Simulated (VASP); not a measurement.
The system is YTe.

```
Te Y
1.0
     0.00000    3.04000    3.04000
     3.04000    0.00000    3.04000
     3.04000    3.04000    0.00000
Te Y
1 1
Direct
  0.00000 0.00000 0.00000
  0.50000 0.50000 0.50000
```

```yaml
Program: VASP 6.6.1
Task: relaxation of cell and atoms
Functional: r2SCAN
Potentials_or_basis: VASP PAW PBE potentials, release 64 (Te, Y_sv)
Cutoff: 600 eV
k_mesh: 8 × 8 × 8
Occupations: gaussian, width 0.05 eV
Spin: no spin polarisation
```

At the start: pressure 3.1 GPa; volume 28.09 Å³/atom.

Task: Where does the relaxation end?

Result: Over 3 steps the energy falls by 11.4 meV/atom and the volume is 29.32 Å³/atom (+4.4 %); space group Fm-3m (No. 225, to 0.05 Å).

Step by step:
| step | energy change (eV) | largest force (eV/Å) | pressure (GPa) | volume (Å³) |
| --- | --- | --- | --- | --- |
| 1 | 0.0000 | 0.0000 | 3.09 | 56.19 |
| 2 | -0.0087 | 0.0000 | -2.11 | 60.70 |
| 3 | -0.0227 | 0.0000 | -0.01 | 58.65 |

Final structure:
```cif
data_structure
_symmetry_space_group_name_H-M 'P 1'
_symmetry_Int_Tables_number 1
_cell_length_a 4.3611
_cell_length_b 4.3611
_cell_length_c 4.3611
_cell_angle_alpha 60.000
_cell_angle_beta 60.000
_cell_angle_gamma 60.000
_cell_volume 58.65
loop_
_atom_site_label
_atom_site_type_symbol
_atom_site_fract_x
_atom_site_fract_y
_atom_site_fract_z
_atom_site_occupancy
Te1 Te 0.00000 0.00000 0.00000 1
Y1 Y 0.50000 0.50000 0.50000 1
```

Caveat: the PAW data sets were made with another functional, which shifts forces and pressure a little.

Time and hardware: the r2SCAN cell relaxation behind this (2 atoms in its input) took 2.4 min (wall time) on one MPI rank of Intel Xeon 6975P-C (Granite Rapids). The command was `mpirun -np 1 vasp_std > vasp.out`. The host was shared, so the time is rough.
